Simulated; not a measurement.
Theory: DFT PBE, scalar-relativistic, plane waves, PAW. Settings: cutoff 420 eV, Γ-centred meshes spaced at most about 0.3 Å⁻¹ (2π included), Gaussian smearing. No spin polarisation.

Temperature and zero-point effects are left out.

Question: Order these relaxed structures of Be3N2 by energy, lowest first, with the energy over the lowest of them.
A.

```xyz
10
Lattice="-4.3023 4.3023 4.3023 4.3023 -4.3023 4.3023 4.3023 4.3023 -4.3023" Properties=species:S:1:pos:R:3 pbc="T T T"
Be    4.3023    2.1511    3.2267
Be    2.1511    3.2267    4.3023
Be    3.2267    4.3023    2.1511
Be    5.3778    0.0000    2.1511
Be    2.1511    5.3778    0.0000
Be    0.0000    2.1511    5.3778
N     3.2267    3.2267    3.2267
N     1.0756    5.3778   -1.0756
N     5.3778   -1.0756    1.0756
N    -1.0756    1.0756    5.3778
```

B.

```xyz
5
Lattice="2.7300 0.0000 0.0000 0.0000 2.4094 3.6188 0.0000 -2.4094 3.6188" Properties=species:S:1:pos:R:3 pbc="T T T"
Be    0.0000   -1.4006    2.6468
Be    1.3650    0.0000    1.0362
Be    0.0000    1.4006    2.6468
N     1.3650    0.0000    6.5687
N     0.0000    0.0000    1.8785
```

C.

```xyz
5
Lattice="2.8184 0.0000 0.0000 -1.4092 2.4408 0.0000 0.0000 0.0000 4.6689" Properties=species:S:1:pos:R:3 pbc="T T T"
Be    0.0000    0.0000    0.0000
Be    0.0000    1.6272    3.0331
Be    1.4092    0.8136    1.6359
N     0.0000    1.6272    1.1802
N     1.4092    0.8136    3.4887
```

Answer: B (0 meV/atom), C (72 meV/atom), A (381 meV/atom). Forms: B Amm2; C anti-La2O3 (A sesquioxide) type, P-3m1; A I4_132. Counting N atoms around Be (those within 1.25 times the shortest such distance or 1.15 times the sum of covalent radii; a plus sign parts nearer from farther groups; the shortest distance is added where it is long for a bond; a slash parts the counts of unlike sites): B has Be 3; C has Be 3+1/6 from 2.0 Å; A has Be 2. Origin: A and B, invented; C, invented, matching a Materials Project cell. Shaken at random and relaxed again, A came back. The lowest form computed isn't among them: it has space group Ia-3 (No. 206), 6.8 Å³/atom, is reached from a Materials Project cell and lies 139 meV/atom below the best shown.

Cells without such a test can be saddle points. Some structure types and database cells were kept out of the candidates from the start, so a known form may be missing.
